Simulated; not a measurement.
# NaBi (P4/mmm): further runs

One crystal, NaBi, is run at these levels: PBE, PBEsol+D4; tasks: single point, relaxation of cell and atoms.

Program: an electronic-structure code. These are calculated values, not measurements. Logs are shortened: lines on timing, memory, paths and dates and some standing lists are left out, and cuts for length are marked.

### Step 1. The crystal as given

Symmetry: P4/mmm, No. 123, tetragonal system. Conventional cell: a = 3.405 Å, b = 3.405 Å, c = 4.867 Å, α = 90.00°, β = 90.00°, γ = 90.00°. Bi (site symmetry 4/mmm) is surrounded by 4 Bi at 3.41 Å and 8 Na at 3.42 Å. Around Na (site symmetry 4/mmm) lie 4 Na at 3.41 Å and 8 Bi at 3.42 Å.

The cell is a database's computed one.

### Step 2. Single point, PBE

input.yaml reads:

```yaml
crystal:
  lattice:
    - [3.40520362, 0.0, 0.0]
    - [0.0, 3.40520362, 0.0]
    - [0.0, 0.0, 4.86713862]
  atoms:
    - { symbol: Bi, position: [0.0, 0.0, 0.0] }
    - { symbol: Na, position: [0.5, 0.5, 0.5] }
kpoints:
  mp_grid: { grid: [8, 8, 6] }
scf:
  occupations: { method: gaussian, width: 0.018 }
hamiltonian:
  xc: pbe
  pseudopotentials: { kind: all_electron, lapw: { basis_error: 0.001 } }
output:
  forces: true
  stress: true
  eigenvalues: true
```

Potentials or basis: all-electron LAPW, scalar-relativistic.

Command:

```bash
dft run input.yaml --threads 1 --pin off --max-ram 3072MiB --backend cpu --events-out ev --progress --plain --runs-dir out
```

The program printed:

```text
Warning: RAYON_NUM_THREADS=1 ignored (pool sized by the plan → 1); use --threads N
LAPW: plane waves up to 6.536 Å⁻¹, error target 1.0e-3 eV per atom; small_component_spin mean_spin; Na in spheres of 1.703 Å, 9 of its electrons in bands, Dirac shells []; Bi in spheres of 1.703 Å, 37 of its electrons in bands, Dirac shells [] (how accurate: hamiltonian.pseudopotentials.lapw.basis_error, Limitations)
Engine: dft, x86_64-unknown-linux-gnu
Pseudopotentials: kind: all_electron
Pseudopotential: Bi, LAPW, valence charge 37, lapw/all_electron/scalar/gaussian/Bi, Koelling and Harmon's equation, gaussian nucleus
Pseudopotential: Na, LAPW, valence charge 9, lapw/all_electron/scalar/gaussian/Na, Koelling and Harmon's equation, gaussian nucleus
Functional definition: PBE
  parameter kappa = 0.804
  parameter beta = 0.06672455060314922
  exchange = pbe_x(kappa = kappa, mu = beta*pi^2/3)
  correlation = pbe_c(beta = beta)
Crystal: 2 atoms, lattice volume = 56.436 Å³
Basis set: ecut = 162.75549976166866 eV, 263 PW (Γ), exchange–correlation at level 2
Bands: 28, of which v1, the nominal top of the filled ones, is band 23 counted from 1 (22 counted from 0)
Symmetry: 16 space group operations
Space group: P4/mmm (ITA 123), of the structure as read, at distance tolerance 3.8e-5 Å
k-points: 60 of 384
Non-local potential: Bi, projectors of the file, none
Non-local potential: Na, projectors of the file, none
Initial density: superposition of atomic densities (chi_scale 0.1, normalization cell, long waves kept (reshape's long-wave potential 0.00 eV rms))
Initial wavefunctions: plane waves of lowest kinetic energy (no species holds an atomic orbital)
Functional: x = pbe(κ = 0.804, μ = 0.2195149727645171), c = pbe(β = 0.06672455060314922)
iter 1 solved again at ethr=1.50e-4 eV; its pass at ethr=1.00e-1 eV (dr2=6.91e-2 eV) is discarded
SCF iter   1: F=—  HF=-590126.705784 eV  |F-HF|=—  |Δ(HF+E_count)|=         —  Δρ=7.72e-3  dr2=6.93e-2  ethr=1.50e-4  ⟨swp⟩=3.0  Hψ=10896  notcnv=0
preconditioner: auto → LDOS  [insulator: Δε(μ)=0.109 eV  Ē_g=10.083 eV  σ=0.018 eV  W_gap=0.56  n_scr=20 (ndim 8)  ℏωp=12.1 eV  f_vac=0.037  D(μ)=2.58/eV (n_scr^D=20)  ε∞_Penn≈2.4  β→1.0]
iter 2 solved again at ethr=8.83e-6 eV; its pass at ethr=1.50e-4 eV (dr2=4.06e-3 eV) is discarded
SCF iter   2: F=—  HF=-590126.680407 eV  |F-HF|=—  |Δ(HF+E_count)|=   2.54e-2  Δρ=2.31e-3  dr2=4.06e-3  ethr=8.83e-6  ⟨swp⟩=2.0  Hψ=8680  notcnv=0
SCF iter   3: F=—  HF=-590126.678769 eV  |F-HF|=—  |Δ(HF+E_count)|=   1.64e-3  Δρ=1.11e-3  dr2=1.28e-3  ethr=8.83e-6  ⟨swp⟩=3.0  Hψ=5337  notcnv=0
SCF iter   4: F=—  HF=-590126.675974 eV  |F-HF|=—  |Δ(HF+E_count)|=         —  Δρ=6.88e-4  dr2=4.70e-4  ethr=2.78e-6  ⟨swp⟩=2.0  Hψ=4921  notcnv=0
the basis was enlarged: its passes take 174.2 KiB over the memory plan, 1 of 1 planned eigensolver slots
SCF iter   5: F=—  HF=-590126.675842 eV  |F-HF|=—  |Δ(HF+E_count)|=   1.32e-4  Δρ=2.62e-4  dr2=7.76e-5  ethr=1.02e-6  ⟨swp⟩=2.0  Hψ=4923  notcnv=0
SCF iter   6: F=—  HF=-590126.675810 eV  |F-HF|=—  |Δ(HF+E_count)|=   3.18e-5  Δρ=8.85e-5  dr2=7.13e-6  ethr=1.69e-7  ⟨swp⟩=2.0  Hψ=4925  notcnv=0
SCF iter   7: F=—  HF=-590126.675808 eV  |F-HF|=—  |Δ(HF+E_count)|=   1.41e-6  Δρ=3.50e-5  dr2=4.09e-7  ethr=1.55e-8  ⟨swp⟩=2.9  Hψ=4991  notcnv=0
SCF iter   8: F=-590126.675809 eV  HF=-590126.675809 eV  |F-HF|=7.82e-8  |Δ(HF+E_count)|=   9.70e-7  Δρ=1.06e-5  dr2=2.82e-8  ethr=8.89e-10  ⟨swp⟩=3.0  Hψ=5091  notcnv=0
SCF 1 converged in 8 iterations: F = -590126.675809 eV  dr2 = 2.82e-8
SCF converged after 8 iterations
Free energy (F): -590126.675809 eV
Harris-Foulkes:  -590126.675809 eV  (|F-HF|=7.82e-8)
Internal energy: -590126.675391 eV  (E = F + TS)
E sigma→0 (E₀):  -590126.675600 eV
Entropy (-TS):   -0.000418 eV (-0.209 meV/atom)
Fermi energy:    9.868752 eV
--- Per-component energies (eV) ---
  E_band       = -2973.340436
  E_kinetic    = 682458.287580
  E_xc         = -11197.414092
  E_electrostatic = -1261387.548879  (all electrons and nuclei)
  E_smearing   = -0.000418  (= −TS)
  E_closure    = 0.000000  (closes the sum)
  E_atoms      = -590120.877270  (free atoms, spherical and without spin; not in F)
  Σ components = -590126.675809   (vs F -590126.675809, Δ=0.00e0)
  Basis errors (estimates in eV, not in F): energy 1.5e-4 per atom: plane waves 1.1e-4 (5.4e-5 summed), levels above the bands 0.0e0, relativity 5.2e-9, radial functions 4.4e-5, core shells 1.1e-9; eigenvalues (radial functions only) 4.7e-6; not estimated: angular momenta, meshes, grids; target (lapw.basis_error) 1.0e-3; muffin-tin radii Na 1.703 Å, Bi 1.703 Å
--- Forces (eV/Å), atoms counted from 1 ---
  atom   1  Bi     0.00000000     0.00000000     0.00000000
  atom   2  Na    -0.00000000     0.00000000     0.00000000
  max |Σ_I F_I| component: 1.08e-30 eV/Å
--- Stress (GPa, compression-positive) ---
        0.962635       0.000000       0.000000
        0.000000       0.962635       0.000000
        0.000000       0.000000       0.631046
  P = ⅓ Tr σ = 0.8521 GPa (8.521 kbar)
--- Band table (eV; the first three rows and the last of 60) ---
  k-point 0: bands = ["-142.9354", "-138.0916", "-138.0916", "-138.0653", "-138.0643", "-138.0480", "-138.0480", "-138.0422", "-81.2122", "-81.2122", "-81.1297", "-42.6261", "-14.5409", "-14.5328", "-14.5328", "-12.7420", "-12.5549", "-12.5415", "-12.5000", "-12.5000", "-1.9772", "7.9355", "10.3867", "12.8977", "12.8977", "16.1720", "16.7032", "21.2559"]
  k-point 1: bands = ["-142.9354", "-138.0916", "-138.0916", "-138.0653", "-138.0643", "-138.0480", "-138.0480", "-138.0422", "-81.2122", "-81.2122", "-81.1297", "-42.6261", "-14.5416", "-14.5330", "-14.5330", "-12.7419", "-12.5539", "-12.5415", "-12.4999", "-12.4999", "-1.9328", "7.0792", "11.7062", "12.9391", "12.9391", "16.2732", "16.8462", "20.3593"]
  k-point 2: bands = ["-142.9354", "-138.0916", "-138.0916", "-138.0653", "-138.0643", "-138.0480", "-138.0480", "-138.0422", "-81.2122", "-81.2122", "-81.1297", "-42.6261", "-14.5430", "-14.5333", "-14.5333", "-12.7419", "-12.5520", "-12.5415", "-12.4997", "-12.4997", "-1.8398", "6.0962", "13.0257", "13.0257", "14.0633", "16.4989", "17.2743", "19.0556"]
  k-point 59: bands = ["-142.9353", "-138.0916", "-138.0916", "-138.0653", "-138.0643", "-138.0480", "-138.0480", "-138.0422", "-81.2135", "-81.2135", "-81.1295", "-42.6216", "-14.5774", "-14.5774", "-14.5322", "-12.6597", "-12.5539", "-12.5539", "-12.4537", "-12.4440", "1.2216", "7.6082", "7.6082", "9.7333", "12.9923", "13.4933", "13.4933", "15.5811"]
```

Wall time 9.2 s (1 thread of Intel Xeon Platinum 8488C (Sapphire Rapids), shared host); peak memory 0.4 GiB.

Results:

* Free energy: -590126.6758 eV
* Pressure: 0.9 GPa
* Band gap on the k mesh: none (metal or under the smearing width)

Caveat: spin-orbit coupling is left out, which moves the levels of the heavy elements.

### Step 3. Single point, PBE

Edit input.yaml of step 2 so:

```diff
@@ -11,3 +11,3 @@
 scf:
-  occupations: { method: gaussian, width: 0.018 }
+  occupations: { method: gaussian, width: 0.017 }
 hamiltonian:
```

Potentials or basis: all-electron LAPW, scalar-relativistic.

Command:

```bash
dft run input.yaml --threads 1 --pin off --max-ram 3072MiB --backend cpu --events-out ev --progress --plain --runs-dir out
```

Run time: 9.1 s. Hardware: 1 thread of Intel Xeon Platinum 8488C (Sapphire Rapids), shared host; peak memory 0.4 GiB.

It converged, with:

```yaml
Free_energy: -590126.6758 eV
Pressure: 0.9 GPa
Band_gap_on_the_k_mesh: none (metal or under the smearing width)
```

Stress tensor (GPa, compression positive):
```
0.96 0.00 0.00
0.00 0.96 0.00
0.00 0.00 0.63
```

Levels at points of the mesh, in eV from the Fermi level:
| k point | band 20 | band 21 | band 22 | band 23 | band 24 | band 25 | band 26 | band 27 |
| --- | --- | --- | --- | --- | --- | --- | --- | --- |
| (0.00, 0.00, 0.00) | -22.37 | -11.85 | -1.93 | 0.52 | 3.03 | 3.03 | 6.30 | 6.83 |
| (0.00, 0.00, -0.50) | -22.37 | -11.66 | -4.14 | 3.20 | 3.20 | 6.25 | 6.51 | 7.99 |
| (0.00, -0.50, 0.00) | -22.32 | -10.27 | -4.24 | -0.24 | 3.10 | 4.63 | 4.64 | 4.70 |
| (0.00, -0.50, -0.50) | -22.32 | -10.16 | -3.87 | -2.01 | 1.40 | 4.88 | 8.53 | 9.35 |
| (-0.50, -0.50, 0.00) | -22.32 | -8.77 | -2.48 | -2.48 | 1.60 | 2.49 | 5.73 | 6.42 |
| (-0.50, -0.50, -0.50) | -22.31 | -8.65 | -2.26 | -2.26 | -0.14 | 3.12 | 3.62 | 3.62 |

Caveat: spin-orbit coupling is left out, which moves the levels of the heavy elements.

### Step 4. Relaxation of cell and atoms, PBEsol+D4

Edit input.yaml of step 3 so:

```diff
@@ -11,5 +11,6 @@
 scf:
-  occupations: { method: gaussian, width: 0.017 }
+  occupations: { method: fermi_dirac, width: 0.05 }
 hamiltonian:
-  xc: pbe
+  xc: pbesol
+  dispersion: d4
   pseudopotentials: { kind: all_electron, lapw: { basis_error: 0.001 } }
@@ -18,2 +19,5 @@
   stress: true
-  eigenvalues: true
+relax:
+  f_tol: 0.005
+  max_steps: 60
+  cell: {}
```

Command:

```bash
dft run input.yaml --threads 1 --pin off --max-ram 3072MiB --backend cpu --events-out ev --progress --plain --runs-dir out
```

Run time: 29 s. Hardware: 1 thread of Intel Xeon Platinum 8488C (Sapphire Rapids), shared host; peak memory 0.42 GiB.

Results (log left out):

| Property | Result |
| --- | --- |
| Free energy | -589961.9064 eV |
| Relaxed volume | 27.04 Å³/atom |
| Relaxed cell | a = 3.362 Å, b = 3.362 Å, c = 4.785 Å, α = 90.00°, β = 90.00°, γ = 90.00° |
| Space group after relaxing (to 0.05 Å) | P4/mmm (No. 123) |
| Energy gained by relaxing | 5.1 meV/atom |
| Ionic steps | 5 |
| Pressure after relaxing | 0.0 GPa |

Step by step:
```tsv
step	energy change (eV)	largest force (eV/Å)	volume (Å³)
1	0.0000	0.0000	56.44
2	-0.0094	0.0000	54.63
3	-0.0101	0.0000	54.08
4	-0.0101	0.0000	54.08
5	-0.0101	0.0000	54.08
```

Final structure:
```
CELL_PARAMETERS angstrom
3.36190 0.00000 0.00000
0.00000 3.36190 0.00000
0.00000 0.00000 4.78496
ATOMIC_POSITIONS crystal
Bi 0.00000 0.00000 0.00000
Na 0.50000 0.50000 0.50000
```

Caveat: spin-orbit coupling is left out, which moves the levels of the heavy elements.

### Step 5. Single point, PBE

Edit input.yaml of step 4 so:

```diff
@@ -11,6 +11,5 @@
 scf:
-  occupations: { method: fermi_dirac, width: 0.05 }
+  occupations: { method: gaussian, width: 0.018 }
 hamiltonian:
-  xc: pbesol
-  dispersion: d4
+  xc: pbe
   pseudopotentials: { kind: all_electron, lapw: { basis_error: 0.001 } }
@@ -19,5 +18,2 @@
   stress: true
-relax:
-  f_tol: 0.005
-  max_steps: 60
-  cell: {}
+  eigenvalues: true
```

Command:

```bash
dft run input.yaml --threads 1 --pin off --max-ram 3072MiB --backend cpu --events-out ev --progress --plain --runs-dir out
```

It took 13 s on 1 thread of Arm Neoverse V2, shared host; peak memory 0.36 GiB.

It converged, with:

- Free energy: -590126.6758 eV
- Pressure: 0.9 GPa
- Band gap on the k mesh: none (metal or under the smearing width)

Stress tensor (GPa, compression positive):
```
0.96 0.00 0.00
0.00 0.96 0.00
0.00 0.00 0.63
```

Levels at points of the mesh, in eV from the Fermi level:
| k point | band 21 | band 22 | band 23 | band 24 | band 25 | band 26 |
| --- | --- | --- | --- | --- | --- | --- |
| (0.00, 0.00, 0.00) | -11.85 | -1.93 | 0.52 | 3.03 | 3.03 | 6.30 |
| (0.00, 0.00, -0.50) | -11.66 | -4.14 | 3.20 | 3.20 | 6.25 | 6.51 |
| (0.00, -0.50, 0.00) | -10.27 | -4.24 | -0.24 | 3.10 | 4.63 | 4.64 |
| (0.00, -0.50, -0.50) | -10.16 | -3.87 | -2.01 | 1.40 | 4.88 | 8.53 |
| (-0.50, -0.50, 0.00) | -8.77 | -2.48 | -2.48 | 1.60 | 2.49 | 5.73 |
| (-0.50, -0.50, -0.50) | -8.65 | -2.26 | -2.26 | -0.14 | 3.12 | 3.62 |

Caveat: spin-orbit coupling is left out, which moves the levels of the heavy elements.

### Step 6. Summary

```csv
task,level,cell,cutoff (eV),smearing,gap on the mesh (eV),pressure (GPa)
single point,PBE,as given,163,gaussian 0.018 eV,none,0.9
single point,PBE,as given,163,gaussian 0.017 eV,none,0.9
relaxation of cell and atoms,PBEsol+D4,relaxed,-,fermi-dirac 0.05 eV,-,0.0
```

Alike in all rows: potentials or basis all-electron LAPW, scalar-relativistic; no spin polarisation; k mesh 8 × 8 × 6; basis error allowed 0.001 eV/atom.

Caveats: spin-orbit coupling is left out, which moves the levels of the heavy elements.

Compare energies only between runs with the same functional and basis.
